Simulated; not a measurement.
Zn₂InGaO₅: Electric field gradients

The cell is a computed structure from the Materials Project (it need not be an observed phase), taken as it stands.

Space group P6_3/mmc (No. 194); a = 3.3461, c = 22.7455 Å, γ = 120.00°.

```
site  Wyckoff  site symmetry       x       y       z
  Zn       4f            3m.  0.3333  0.6667  0.6354
  In       2a           -3m.  0.0000  0.0000  0.5000
  Ga       2b           -6m2  0.0000  0.0000  0.7500
  O9       4f            3m.  0.3333  0.6667  0.5481
 O10       4e            3m.  0.0000  0.0000  0.6622
 O11       2d           -6m2  0.3333  0.6667  0.7500
```

One atom of each set is listed.

Method: Kohn–Sham DFT, PBE, plane waves and PAW, with spin–orbit coupling, 420 eV cutoff, Γ-centred 7×7×1 k-points, Fermi–Dirac smearing 0.02 eV.

C_Q = eQV_zz/h, which is 24.18 MHz for Q = 1 b and V_zz = 10²¹ V/m²; η = (V_xx − V_yy)/V_zz.

Zn-67: I = 5/2, Q = 122.0 mb; 115In: I = 9/2, Q = 772.0 mb; Ga-69: I = 3/2, Q = 171.0 mb; 17O: I = 5/2, Q = -25.58 mb. Quadrupole moments are those of Pyykkö's year-2017 table.

**Question.** Give the quadrupolar parameters of the distinct sites.

**Answer.** 

```
site  atoms                             first shell  V_zz (10²¹ V/m²)     η  C_Q (MHz)
  Zn      4  4 O at 1.99–2.03 Å; also 1 O at 2.61 Å             -0.62  0.00      -1.82
  In      2                           6 O at 2.22 Å              7.04  0.00        131
  Ga      2                      5 O at 1.93–2.00 Å             -4.80  0.00      -19.8
  O9      4          1 Zn at 1.99 Å, 3 In at 2.22 Å              1.10  0.00     -0.679
 O10      4          1 Ga at 2.00 Å, 3 Zn at 2.03 Å              1.36  0.00     -0.838
 O11      2     3 Ga at 1.93 Å; also 2 Zn at 2.61 Å            -10.44  0.00       6.46
```

An axis of threefold or higher order runs through Zn, In, Ga, O9, O10 and O11, so V_zz lies along it and η is zero.

The run took 3.3 min of wall time (3.3 min of CPU time) and 1.6 GiB at its peak, on 1 thread of Arm Neoverse V2 (aarch64; 8 cores open to the job, memory cap 2.5 GiB, no GPU), a shared host with a load of 0.3 a core.
